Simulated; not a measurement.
Te$_{2}$Mo: Co on a Te site

The calculation used an electronic-structure code, DFT PBE+D3(BJ), scalar-relativistic, plane waves, PAW. Run with 420 eV cutoff, 2×2×2 k-mesh, Gaussian smearing of 0.01 eV, collinear spin.

Host crystal, relaxed:

```
CELL_PARAMETERS angstrom
3.49697 0.00000 0.00000
-1.74849 3.02847 0.00000
0.00000 0.00000 13.70217
ATOMIC_POSITIONS crystal
Te 0.33333 0.66667 0.11737
Te 0.66667 0.33333 0.61742
Te 0.66667 0.33333 0.88263
Te 0.33333 0.66667 0.38258
Mo 0.33333 0.66667 0.75002
Mo 0.66667 0.33333 0.24998
```

Supercell of 42 atoms, rows in host cell vectors: -1 -3 0; 3 2 0; 0 0 1. Atoms relax at the host's cell, keeping the symmetry that the supercell leaves at the site. The cell is small, so energies carry finite-size errors of tenths of an eV. The host's Kohn–Sham gap is 0.60 eV. Atoms are taken from and returned to the elements' standard states. Charged cells are corrected for image charges with the computed static dielectric tensor (mean 19.4) and aligned with the host's potential at far atoms (alignment terms reach 0.18 eV; the program doubts the alignment in some charges, where it is up to 0.18 eV). No band-filling term is added, and the Fermi level counts from the host's valence band top.

Spin-orbit coupling is left out, which matters for the bands and energies of heavy elements. Starting moments were lost in some runs.

Defect: Co on a Te site at (0.333, 0.667, 0.117) of the host cell.

**Question.** What is the formation energy of the neutral defect?

**Answer.** 3.50 eV.

**Question.** Does the neutral defect carry a moment, and how do its surroundings relax?

**Answer.** It changes the cell's moment by 1.00 μB. The nearest neighbours before are 3 Mo at 2.72 Å; after relaxation the atoms near the site are 3 Mo at 2.47 Å, 1 Te at 3.36 Å; the largest move is 0.32 Å.

**Question.** Charges +1, 0, -1 were computed. Which is stable where in the gap?

**Answer.** Among the charges computed the stable one is +1 at the valence band top, changing to 0 at 0.04 eV. In charge 0 the cell has partly filled bands: a level of the defect may be part filled, the carrier may sit in the host's bands, or levels may cross between the k points, so transitions that involve it are doubtful. Without the alignment that the program doubts, the level (0/-1) would lie at 0.42 eV, inside the gap, so these runs don't decide whether the defect changes charge there. Levels between neighbouring charges: (+1/0) 0.04 eV, (0/-1) 0.60 eV.

Wall times, where recorded: PBE+D3(BJ) single point (42 atoms), 14 s on 4 threads of Intel Xeon 6975P-C (Granite Rapids); PBE+D3(BJ) cell relaxation (2 atoms), 1.9 min on one thread of Intel Xeon at 2.3 GHz; PBE+D3(BJ) relaxation (3 runs, 42 atoms), 7.4 to 9.8 min each on 4 threads of Intel Xeon 6975P-C (Granite Rapids). Launch command of the longest: `dft run input.yaml --threads 4 --pin off --max-ram 10240MiB --backend cpu --events-out ev --progress --plain --runs-dir out`. The times give a sense of scale, and aren't a controlled comparison. The machines were shared with other jobs. The program was a development build.
